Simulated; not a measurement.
# HfO2 (Fm-3m): further runs

One crystal, HfO2, is run at these levels: B3LYP, HSE06, PBE, LDA; tasks: band structure.

Everything below comes from runs of the program. Logs are shortened: lines on timing, memory, paths and dates and some standing lists are left out, and cuts for length are marked.

## (1) The structure

It takes space group Fm-3m (No. 225, cubic). The conventional cell has a = 5.115 Å, b = 5.115 Å, c = 5.115 Å, α = 90.00°, β = 90.00°, γ = 90.00°. Hf (site symmetry m-3m) has 8 O at 2.21 Å as nearest neighbours. O (site symmetry -43m) is surrounded by 4 Hf at 2.21 Å.

Measurements of this composition are mostly on another form, of space group No. 14.

## (2) Band structure, B3LYP

Contents of input.yaml:

```yaml
crystal:
  lattice:
    - [0.0, 2.5575, 2.5575]
    - [2.5575, 0.0, 2.5575]
    - [2.5575, 2.5575, 0.0]
  atoms:
    - { symbol: Hf, position: [0.0, 0.0, 0.0] }
    - { symbol: O, position: [0.75, 0.75, 0.75] }
    - { symbol: O, position: [0.25, 0.25, 0.25] }
hamiltonian:
  xc: b3lyp
  pseudopotentials: { kind: paw }
kpoints:
  mp_grid: { grid: [5, 5, 5] }
  band_path:
    path:
      - [[0.0, 0.0, 0.0], [0.5, 0.0, 0.5], [0.5, 0.25, 0.75], [0.375, 0.375, 0.75], [0.0, 0.0, 0.0], [0.5, 0.5, 0.5], [0.625, 0.25, 0.625], [0.5, 0.25, 0.75], [0.5, 0.5, 0.5], [0.375, 0.375, 0.75]]
      - [[0.625, 0.25, 0.625], [0.5, 0.0, 0.5]]
    npoints: 4
scf:
  occupations: { method: fermi_dirac, width: 0.05 }
  n_extra_bands: 7
output:
  forces: true
  stress: true
  eigenvalues: true
  fatbands: false
```

Potentials or basis: built-in PAW.

Started as:

```sh
dft run input.yaml --threads 2 --pin off --max-ram 5632MiB --backend cpu --events-out ev --progress --plain --runs-dir out
```

Output:

```text
Warning: output.stress: scf.convergence.dr2_threshold = 1e-7 eV (the SCF's general default) is looser than the 3e-10 eV advised for a printed stress (1e-10 eV for each atom of the cell: 3). What an SCF threshold leaves in a stress goes as its square root, and in the free energy as the threshold itself, and one threshold admits the most on a small cell: of the crystals measured, under no hybrid functional and no lock of the moments, on runs that ended without the residual-converged pass, on stresses that held no estimate of that error, the worst erred by over 100 MPa in a component at 1e-7 eV an atom and by under 5 at 1e-10. Set scf.convergence.dr2_threshold to 3e-10 eV or tighter. The threshold is an SCF's pass mark: one that does not reach it within its budget of iterations ends unconverged, or closes short of it on a stop that the run arms, and scf.convergence.dr2_threshold's page says what that costs each kind of run
Warning: output.stress: scf.exx.energy_threshold = 1e-6 eV is looser than the 3e-8 eV advised for a stress under a hybrid functional (1e-8 eV for each atom of the cell: 3). Every SCF of the exchange loop can meet its threshold on dr2 while the loop round them stops early: no threshold on dr2 bounds what that leaves in the stress. Set scf.exx.energy_threshold to 3e-8 eV or tighter. The threshold is the loop's pass mark: a loop that does not reach it within its budget of cycles ends unconverged, and scf.exx.energy_threshold's page has the law
Warning: RAYON_NUM_THREADS=2 ignored (pool sized by the plan → 2); use --threads N
scf.n_extra_bands = 7 over 19 filled bands (N_el = 38.0): the run solves 26 bands
Engine: dft, aarch64-unknown-linux-gnu
Pseudopotentials: kind: paw
Pseudopotential: Hf, paw, valence charge 26, recommended cutoff 420 eV (normal), Hf.paw
Pseudopotential: O, paw, valence charge 6, recommended cutoff 420 eV (normal), O.paw
Functional definition: B3LYP
  parameter a0 = 0.2
  parameter ax = 0.72
  parameter ac = 0.81
  exchange = (1 - a0 - ax)*slater_x + ax*b88_x + a0*exact_x
  correlation = (1 - ac)*vwn_rpa_c + ac*lyp_c
Crystal: 3 atoms, lattice volume = 33.456 Å³
Basis set: ecut = 420 eV, 645 PW (Γ), exchange–correlation on 50×50×50 points (8 copies of the dense FFT grid, shifted against one another)
Bands: 26, of which v1, the nominal top of the filled ones, is band 19 counted from 1 (18 counted from 0)
Symmetry: 48 space group operations
Space group: Fm-3m (ITA 225), of the structure as read, at distance tolerance 3.2e-5 Å
k-points: 10 of 125
Non-local potential: Hf, projectors of the file, l = 0: 3, l = 1: 2, l = 2: 2, l = 3: 3
Non-local potential: O, projectors of the file, l = 0: 2, l = 1: 2, l = 2: 1
PAW form: soft (Blöchl's): semilocal exchange-correlation on the pseudo side does not see the compensation charge
PAW frozen core: Hf, regenerated for the run's functional, and the local potential with it (the file was generated under x = pbe(κ = 0.804, μ = 0.2195149727645171), c = pbe(β = 0.06672455060314922))
PAW frozen core: O, regenerated for the run's functional, and the local potential with it (the file was generated under x = pbe(κ = 0.804, μ = 0.2195149727645171), c = pbe(β = 0.06672455060314922))
PAW one-centre angular grid: Hf, 590 points (default); XC on 64 Gauss nodes
PAW one-centre angular grid: O, 110 points (default); XC on 64 Gauss nodes
Initial density: superposition of atomic densities (neutral atoms: chi_scale 0, normalization atom), corrected by the library's trained network
Initial wavefunctions: pseudopotential atomic-orbital guess
Functional: x = 0.1 slater + 0.9 b88, c = 0.19 vwn_rpa + 0.81 lyp, warm-up for x = 0.08 slater + 0.72 b88 + 0.2 exact, c = 0.19 vwn_rpa + 0.81 lyp
SCF iter   1: F=—  HF=-16879.425562 eV  |F-HF|=—  |Δ(HF+E_count)|=         —  Δρ=2.20e-2  dr2=1.18e-1  ethr=1.77e-3  ⟨swp⟩=6.7  Hψ=998  notcnv=0
preconditioner: auto → none  [insulator: Δε(μ)=4.311 eV  Ē_g=20.238 eV  σ=0.050 eV  W_gap=1.00  n_scr=14 (ndim 8)  ℏωp=38.5 eV  f_vac=0.066  D(μ)=0.00/eV (n_scr^D=0)]
SCF iter   2: F=—  HF=-16879.409770 eV  |F-HF|=—  |Δ(HF+E_count)|=   1.58e-2  Δρ=1.40e-2  dr2=5.96e-2  ethr=3.09e-4  ⟨swp⟩=4.0  Hψ=687  notcnv=0
iter 3 solved again at ethr=8.42e-7 eV; its pass at ethr=1.57e-4 eV (dr2=3.20e-4 eV) is discarded
SCF iter   3: F=-16879.394248 eV  HF=-16879.394309 eV  |F-HF|=6.17e-5  |Δ(HF+E_count)|=   1.55e-2  Δρ=1.52e-3  dr2=3.26e-4  ethr=8.42e-7  ⟨swp⟩=4.0  Hψ=1201  notcnv=0
SCF 1 stopped early in 3 iterations: F = -16879.394248 eV  dr2 = 3.26e-4
Initial density: handed on by an earlier stage of this run
Initial wavefunctions: those handed on with the density
Functional: x = 0.08 slater + 0.72 b88 + 0.2 exact, c = 0.19 vwn_rpa + 0.81 lyp
Frozen-core exchange: fock
SCF iter   1: F=—  HF=-16878.384588 eV  |F-HF|=—  |Δ(HF+E_count)|=         —  Δρ=1.04e-2  dr2=4.81e-2  ethr=8.57e-6  ⟨swp⟩=5.0  Hψ=1061  notcnv=0
preconditioner: auto → none  [insulator: Δε(μ)=6.161 eV  Ē_g=23.692 eV  σ=0.050 eV  W_gap=1.00  n_scr=14 (ndim 8)  ℏωp=38.5 eV  f_vac=0.071  D(μ)=0.00/eV (n_scr^D=0)]
SCF iter   2: F=—  HF=-16878.348378 eV  |F-HF|=—  |Δ(HF+E_count)|=   3.62e-2  Δρ=7.50e-3  dr2=1.24e-2  ethr=8.57e-6  ⟨swp⟩=4.0  Hψ=886  notcnv=0
SCF iter   3: F=—  HF=-16878.345572 eV  |F-HF|=—  |Δ(HF+E_count)|=   2.81e-3  Δρ=1.98e-3  dr2=2.75e-3  ethr=8.57e-6  ⟨swp⟩=3.7  Hψ=591  notcnv=0
SCF iter   4: F=—  HF=-16878.357447 eV  |F-HF|=—  |Δ(HF+E_count)|=   1.19e-2  Δρ=1.53e-3  dr2=8.18e-4  ethr=3.26e-6  ⟨swp⟩=4.0  Hψ=716  notcnv=0
SCF iter   5: F=—  HF=-16878.356843 eV  |F-HF|=—  |Δ(HF+E_count)|=   6.04e-4  Δρ=6.38e-4  dr2=1.72e-4  ethr=2.00e-6  ⟨swp⟩=3.0  Hψ=520  notcnv=0
SCF iter   6: F=—  HF=-16878.356718 eV  |F-HF|=—  |Δ(HF+E_count)|=   1.26e-4  Δρ=1.66e-4  dr2=1.84e-5  ethr=3.05e-7  ⟨swp⟩=3.0  Hψ=532  notcnv=0
SCF iter   7: F=-16878.356802 eV  HF=-16878.356801 eV  |F-HF|=6.10e-7  |Δ(HF+E_count)|=   8.39e-5  Δρ=1.09e-4  dr2=1.76e-6  ethr=3.01e-8  ⟨swp⟩=4.0  Hψ=753  notcnv=0
SCF 2 stopped early in 7 iterations: F = -16878.356802 eV  dr2 = 1.76e-6
hybrid outer 1: dexx = +1.201e-2 eV, tail = 4.75e-4 eV
Frozen-core exchange: fock
SCF iter   1: F=—  HF=-16878.356569 eV  |F-HF|=—  |Δ(HF+E_count)|=         —  Δρ=1.09e-4  dr2=2.39e-6  ethr=6.25e-6  ⟨swp⟩=2.0  Hψ=520  notcnv=0
preconditioner: auto → none  [insulator: Δε(μ)=5.959 eV  Ē_g=23.513 eV  σ=0.050 eV  W_gap=1.00  n_scr=14 (ndim 8)  ℏωp=38.5 eV  f_vac=0.072  D(μ)=0.00/eV (n_scr^D=0)]
SCF iter   2: F=—  HF=-16878.356571 eV  |F-HF|=—  |Δ(HF+E_count)|=   1.57e-6  Δρ=3.10e-5  dr2=1.03e-7  ethr=6.03e-9  ⟨swp⟩=4.0  Hψ=732  notcnv=0
SCF iter   3: F=—  HF=-16878.356572 eV  |F-HF|=—  |Δ(HF+E_count)|=   6.88e-7  Δρ=9.03e-6  dr2=3.44e-8  ethr=1.39e-10  ⟨swp⟩=4.0  Hψ=791  notcnv=0
SCF iter   4: F=-16878.356572 eV  HF=-16878.356572 eV  |F-HF|=5.58e-9  |Δ(HF+E_count)|=   1.07e-7  Δρ=1.03e-6  dr2=1.57e-9  ethr=7.87e-11  ⟨swp⟩=4.0  Hψ=635  notcnv=0
SCF 3 converged in 4 iterations: F = -16878.356572 eV  dr2 = 1.57e-9
  Residual-converged pass: ⟨swp⟩=2.8  Hψ=475  notcnv=0  max |occ|·‖R‖ = 2.4e-6 eV (tolerance 2.4e-6 eV)  dr2=1.55e-9  dr2_onsite=8.93e-9  max |Δocc| = 0.0e0
hybrid outer 2: dexx = +7.509e-7 eV, tail = 8.29e-8 eV, Δε = 2.22e-3 eV (about 1.06e-4 eV left of the loop's levels)
Frozen-core exchange: fock
SCF iter   1: F=—  HF=-16878.356572 eV  |F-HF|=—  |Δ(HF+E_count)|=         —  Δρ=3.55e-6  dr2=1.74e-9  ethr=1.09e-9  ⟨swp⟩=3.3  Hψ=560  notcnv=0
preconditioner: auto → none  [insulator: Δε(μ)=5.960 eV  Ē_g=23.513 eV  σ=0.050 eV  W_gap=1.00  n_scr=14 (ndim 8)  ℏωp=38.5 eV  f_vac=0.072  D(μ)=0.00/eV (n_scr^D=0)]
SCF iter   2: F=-16878.356572 eV  HF=-16878.356572 eV  |F-HF|=1.38e-9  |Δ(HF+E_count)|=   3.49e-9  Δρ=8.12e-7  dr2=1.12e-10  ethr=4.53e-12  ⟨swp⟩=4.0  Hψ=685  notcnv=0
SCF 4 converged in 2 iterations: F = -16878.356572 eV  dr2 = 1.12e-10
  Residual-converged pass: ⟨swp⟩=2.0  Hψ=345  notcnv=0  max |occ|·‖R‖ = 2.0e-6 eV (tolerance 2.4e-6 eV)  dr2=1.14e-10  dr2_onsite=2.59e-9  max |Δocc| = 0.0e0
hybrid outer 3: dexx = +1.743e-10 eV, tail = 5.46e-9 eV, Δε = 1.08e-4 eV (about 8.04e-5 eV left of the loop's levels), ΔF = 2.24e-18 eV/Å (tail 4.20e-4)
NSCF: frozen V_eff on 42 k-points
hybrid SCF converged: 3 outer / 13 inner (+3 warm-up), last move |dexx| = 1.74e-10 eV, tail = 5.46e-9 eV
Stability not checked: this state was not tested for a lower state beside it, because the functional holds exact exchange (a hybrid, or Hartree-Fock), whose exchange loop this test does not read (fock_operator; see scf.lower_state_search)
Free energy (F): -16878.356572 eV
Frozen-core exchange: fock
Harris-Foulkes:  -16878.356572 eV  (|F-HF|=1.38e-9)
Internal energy: -16878.356572 eV  (E = F + TS)
E sigma→0 (E₀):  -16878.356572 eV
Fermi energy:    17.335166 eV
--- Per-component energies (eV) ---
  E_band       = -55.669235
  E_kinetic    = 768.777636
  E_local      = -5806.881463  (includes V_loc(G=0)·N_el)
  E_nonlocal   = -1158.883871
  E_hartree    = 2655.798816
  E_xc         = -364.621464
  E_vxc        = -367.744655  (∫ρ·V_xc dr)
  E_exx        = -136.283005  (= α·E_x^exact, valence–valence)
  E_paw        = -7195.278160  (= ΣΔE_a)
  E_vpaw       = 1470.027235  (= ΣTr[D̂ρ^β])
  E_aug_tail   = 0.005058  (compensation charges beyond the density's cutoff)
  E_ewald      = -5642.107159
  E_core_change = 1.117042  (= ΣΔE_core)
  E_smearing   = -0.000000  (= −TS)
  E_closure    = 0.000000  (closes the sum)
  Σ components = -16878.356572   (vs F -16878.356572, Δ=3.64e-12)
--- Forces (eV/Å), atoms counted from 1 ---
  atom   1  Hf    -0.00000000     0.00000000     0.00000000
  atom   2  O     -0.00000000     0.00000000     0.00000000
  atom   3  O      0.00000000     0.00000000     0.00000000
  max |Σ_I F_I| component: 1.08e-18 eV/Å
--- Stress (GPa, compression-positive) ---
       -2.473243       0.000000       0.000000
        0.000000      -2.473243      -0.000000
        0.000000      -0.000000      -2.473243
  P = ⅓ Tr σ = -2.4732 GPa (-24.732 kbar)
--- Band table (eV; the first three rows and the last of 10) ---
  k-point 0: bands = ["-48.9153", "-16.2885", "-16.2885", "-16.2885", "-5.3402", "-2.5530", "1.2132", "1.2132", "1.2132", "1.2681", "1.2681", "1.2681", "1.4993", "9.0150", "9.0150", "9.0150", "13.8841", "13.8841", "13.8841", "20.2833", "20.2833", "22.2107", "26.8132", "26.8132", "26.8132", "30.6237"]
  k-point 1: bands = ["-48.9106", "-16.4539", "-16.3073", "-16.3073", "-4.8551", "-2.8440", "1.2189", "1.2189", "1.2236", "1.2590", "1.2590", "1.2683", "1.3968", "9.3897", "9.3897", "10.0154", "12.8712", "13.3026", "13.3026", "20.8261", "20.8261", "23.3669", "25.5712", "26.2365", "26.2365", "29.5749"]
  k-point 2: bands = ["-48.9029", "-16.7035", "-16.3376", "-16.3376", "-4.1844", "-3.1071", "1.2233", "1.2233", "1.2370", "1.2508", "1.2508", "1.2686", "1.3065", "10.0061", "10.0061", "11.4796", "11.5609", "12.6762", "12.6762", "21.0487", "21.0487", "23.1920", "25.7790", "25.7790", "25.9589", "28.7383"]
  k-point 9: bands = ["-48.8981", "-16.6490", "-16.5253", "-16.4004", "-3.4989", "-3.4294", "1.2291", "1.2325", "1.2398", "1.2452", "1.2502", "1.2583", "1.2680", "9.1131", "9.6763", "11.2505", "12.1626", "13.2539", "13.8283", "21.0183", "21.5362", "23.5581", "23.7499", "24.8008", "28.4776", "30.2868"]
```

Wall time 2 min (2 threads of Arm Neoverse V2, shared host); peak memory 0.8 GiB.

Results:

* Free energy: -16878.3566 eV
* Pressure: -2.5 GPa
* Band gap along the path: 5.65 eV, direct

Levels at the corners of the path, in eV from the valence-band top:
| point | band 15 | band 16 | band 17 | band 18 | band 19 | band 20 | band 21 | band 22 | band 23 | band 24 |
| --- | --- | --- | --- | --- | --- | --- | --- | --- | --- | --- |
| Γ | -5.51 | -5.51 | -0.64 | -0.64 | -0.64 | 5.76 | 5.76 | 7.68 | 12.29 | 12.29 |
| X | -3.61 | -3.61 | -1.61 | -1.61 | 0.00 | 5.65 | 7.41 | 8.41 | 9.96 | 9.96 |
| W | -5.17 | -2.68 | -2.68 | -1.47 | -0.21 | 6.67 | 7.05 | 8.87 | 8.87 | 10.11 |
| K | -4.16 | -3.47 | -2.32 | -1.41 | -0.35 | 6.17 | 7.32 | 8.71 | 9.33 | 10.25 |
| Γ | -5.51 | -5.51 | -0.64 | -0.64 | -0.64 | 5.76 | 5.76 | 7.68 | 12.29 | 12.29 |
| L | -4.42 | -3.21 | -2.79 | -1.92 | -1.92 | 6.47 | 6.47 | 8.77 | 11.08 | 11.23 |
| U | -4.16 | -3.47 | -2.32 | -1.41 | -0.35 | 6.17 | 7.32 | 8.71 | 9.33 | 10.25 |
| W | -5.17 | -2.68 | -2.68 | -1.47 | -0.21 | 6.67 | 7.05 | 8.87 | 8.87 | 10.11 |
| L | -4.42 | -3.21 | -2.79 | -1.92 | -1.92 | 6.47 | 6.47 | 8.77 | 11.08 | 11.23 |
| K | -4.16 | -3.47 | -2.32 | -1.41 | -0.35 | 6.17 | 7.32 | 8.71 | 9.33 | 10.25 |
| U | -4.16 | -3.47 | -2.32 | -1.41 | -0.35 | 6.17 | 7.32 | 8.71 | 9.33 | 10.25 |
| X | -3.61 | -3.61 | -1.61 | -1.61 | 0.00 | 5.65 | 7.41 | 8.41 | 9.96 | 9.96 |

Caveat: the k mesh is coarse (spacing up to 0.43 Å⁻¹), so the values aren't converged, least of all with exact exchange; the pressure holds a Pulay correction of +0.9 GPa for the finite cutoff; spin-orbit coupling is left out, which moves the levels of the heavy elements; the PAW data sets come from PBE, with cores solved anew for the run's functional, which leaves a small shift of forces and pressure; the thresholds are loose for stress.

## (3) Band structure, HSE06

input.yaml: that of step 2 with these lines changed.

```diff
@@ -10,3 +10,3 @@
 hamiltonian:
-  xc: b3lyp
+  xc: hse06
   pseudopotentials: { kind: paw }
```

Potentials or basis: built-in PAW.

Started as:

```sh
dft run input.yaml --threads 2 --pin off --max-ram 5632MiB --backend cpu --events-out ev --progress --plain --runs-dir out
```

It took 2.1 min on 2 threads of Arm Neoverse V2, shared host; peak memory 0.8 GiB.

It converged, with:

| Item | Value |
| --- | --- |
| Free energy | -16861.5965 eV |
| Pressure | -8.8 GPa |
| Band gap along the path | 5.31 eV, direct |

Levels at the corners of the path, in eV from the valence-band top:
```csv
point,band 16,band 17,band 18,band 19,band 20,band 21,band 22,band 23
Γ,-5.63,-0.66,-0.66,-0.66,5.48,5.48,7.16,12.14
X,-3.72,-1.62,-1.62,0.00,5.31,7.22,8.13,9.74
W,-2.74,-2.74,-1.47,-0.22,6.37,6.83,8.59,8.59
K,-3.57,-2.35,-1.43,-0.35,5.86,7.11,8.43,9.08
Γ,-5.63,-0.66,-0.66,-0.66,5.48,5.48,7.16,12.14
L,-3.28,-2.88,-1.98,-1.98,6.23,6.23,8.52,10.54
U,-3.57,-2.35,-1.43,-0.35,5.86,7.11,8.43,9.08
W,-2.74,-2.74,-1.47,-0.22,6.37,6.83,8.59,8.59
L,-3.28,-2.88,-1.98,-1.98,6.23,6.23,8.52,10.54
K,-3.57,-2.35,-1.43,-0.35,5.86,7.11,8.43,9.08
U,-3.57,-2.35,-1.43,-0.35,5.86,7.11,8.43,9.08
X,-3.72,-1.62,-1.62,0.00,5.31,7.22,8.13,9.74
```

Caveat: the k mesh is coarse (spacing up to 0.43 Å⁻¹), so the values aren't converged, least of all with exact exchange; the pressure holds a Pulay correction of +0.7 GPa for the finite cutoff; spin-orbit coupling is left out, which moves the levels of the heavy elements; the PAW data sets come from PBE, with cores solved anew for the run's functional, which leaves a small shift of forces and pressure; the thresholds are loose for stress.

[end of part 1 of 2]
